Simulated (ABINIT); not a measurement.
**TiS2 in ABINIT: convergence with k mesh**

Input of the first run (k mesh 1 × 1 × 1); the others differ in this setting and in those tied to it:

Contents of run.abi:

```
# Pseudopotentials
pp_dirpath "./"
pseudos "22_Ti_12_2.0_2.8_pbe_n_v1.0.psp8, 16_S_6_1.8_1.9_pbe_n_v1.0.psp8"

# Structure
acell 6.4477455372 6.4477455372 10.7619902797
rprim
     1.0000000000     0.0000000000     0.0000000000
    -0.5000000000     0.8660254038     0.0000000000
     0.0000000000     0.0000000000     1.0000000000
ntypat 2
znucl 22 16
natom 3
typat 1 2 2
xcart
     0.1235388045    -0.0152329104    -0.0024106858
     3.2437221532     1.8574937219     8.0656704731
     0.0648997827     3.6827403552     2.7500867101
chkprim 0
chksymtnons 0
tolsym 1.0e-6

# Plane-wave basis
ecut 30.0

# k points
kptopt 1
ngkpt 1 1 1
nshiftk 1
shiftk 0.0 0.0 0.0

# Exchange and correlation
ixc 11

# Bands and occupations
nband 16
occopt 4
tsmear 0.1 eV

# SCF cycle
nstep 100
tolvrs 1.0e-10

# Output
iomode 3
prtwf 0
prtden 0
prteig 0
prtebands 0
enunit 2
prtvol 2
```

Potentials or basis: SPMS NC PBE v1.0.

The run is started by

```bash
$ abinit run.abi > log 2>&1
```

The cell isn't the ideal one: atoms moved at random, drawn with an rms of 0.05 Å.

Hardware: 1 thread of Arm Neoverse V2 (shared host).

Task: The values tried are 1 × 1 × 1, 2 × 2 × 1, 3 × 3 × 2, 4 × 4 × 2, 4 × 4 × 3, 5 × 5 × 3, 6 × 6 × 4, 8 × 8 × 4, loosest first. From which on does the largest force stay within 0.005 eV/Å of the tightest run that finished?

Result: From 4 × 4 × 3 on.

```csv
k mesh,energy less the tightest run (meV/atom),pressure (GPa),largest force (eV/Å),SCF cycles,CPU time (s),peak memory (GiB)
1 × 1 × 1,3686.28,36.78,7.694,20,2.1,0.06
2 × 2 × 1,402.12,3.20,1.551,17,4.7,0.07
3 × 3 × 2,101.39,1.00,0.723,15,16,0.07
4 × 4 × 2,39.16,-0.29,0.382,14,25,0.07
4 × 4 × 3,39.09,-0.03,0.455,14,38,0.08
5 × 5 × 3,16.46,-0.27,0.453,14,57,0.09
6 × 6 × 4,5.84,-0.42,0.452,15,120,0.12
8 × 8 × 4,0.00,-0.47,0.454,14,190,0.16
```

Against the tightest run, the pressure stays within 0.1 GPa from 6 × 6 × 4 on. Not settled before the last step: the energy (to 1 meV/atom). Meshes of other sizes hit other points, so gaps and Fermi surfaces needn't settle smoothly. The tightest run that finished is the yardstick and may itself not be fully converged.
